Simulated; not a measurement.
ZrSeS under changes of volume

One of the cells (25.311 Å³/atom); the others are scaled copies at fixed shape and fractional positions:

```
Zr Se S
1.0
     3.75002    0.00000    0.00000
    -1.87501    3.24762    0.00000
     0.00000    0.00000    6.23482
Zr Se S
1 1 1
Direct
  0.00000 0.00000 0.01251
  0.66667 0.33333 0.75338
  0.33333 0.66667 0.23411
```

The cell comes from a database or a generator and needn't be the stable form of this composition.

* Program: an electronic-structure code
* Functional: PBE
* Potentials or basis: built-in PAW
* Cutoff: 420 eV (not typed: the program's choice for these potentials)
* k mesh: 8 × 8 × 5
* Occupations: fermi-dirac, width 0.05 eV
* Spin: no spin polarisation

```csv
volume (Å³/atom),energy over the lowest point (meV/atom),pressure (GPa),gap on the mesh (eV),largest force (eV/Å)
23.792,30.66,6.3,0.63,0.880
24.298,14.30,4.1,0.66,0.611
24.804,4.28,2.2,0.68,0.362
25.311,0.00,0.5,0.71,0.130
25.817,0.90,-1.1,0.73,0.185
26.323,?,?,?,?
26.829,16.29,-3.7,0.77,0.559
```

Problem. What does the run at 26.323 Å³/atom give?

Solution. Energy over the lowest point 6.48 meV/atom; pressure -2.5 GPa; gap on the mesh 0.75 eV; largest force 0.379 eV/Å.

Worked out: A Birch-Murnaghan fit of order 3 (a polynomial in V^(-2/3)) to the other rows has its minimum at 25.47 Å³/atom with B0 = V·E''(V) = 80 GPa and B' = 4.1 at fixed shape and positions, which overstates the stiffness. It gives 6.48 meV/atom at 26.323 Å³/atom, against the run's 6.48, and -dE/dV = -2.5 GPa, against -2.5. A straight line through the other rows of the gap, of slope 1.16 eV per unit of ln V, gives 0.75 eV, against the run's 0.75.

Energies are extrapolated to zero smearing.

Caveats: odd divisions of the mesh miss points on the zone boundary, where band edges often lie, so the gap on the mesh can be too wide; this functional lacks dispersion, which binds the layers, so the pressure and a relaxed spacing across them are unreliable.

A mesh can miss the band edges. Spin-orbit coupling on Se, Zr is left out.

Run times: 7 timed runs behind this (PBE single point; inputs of 3 atoms) took 3.3 to 4.9 s of wall time each (median 3.8 s), on one thread of Intel Xeon at 2.3 GHz. Launch command: `dft run input.yaml --threads 1 --pin off --max-ram 3584MiB --backend cpu --events-out ev --progress --plain --runs-dir out`. The hosts were shared with other jobs. The program was a development build.
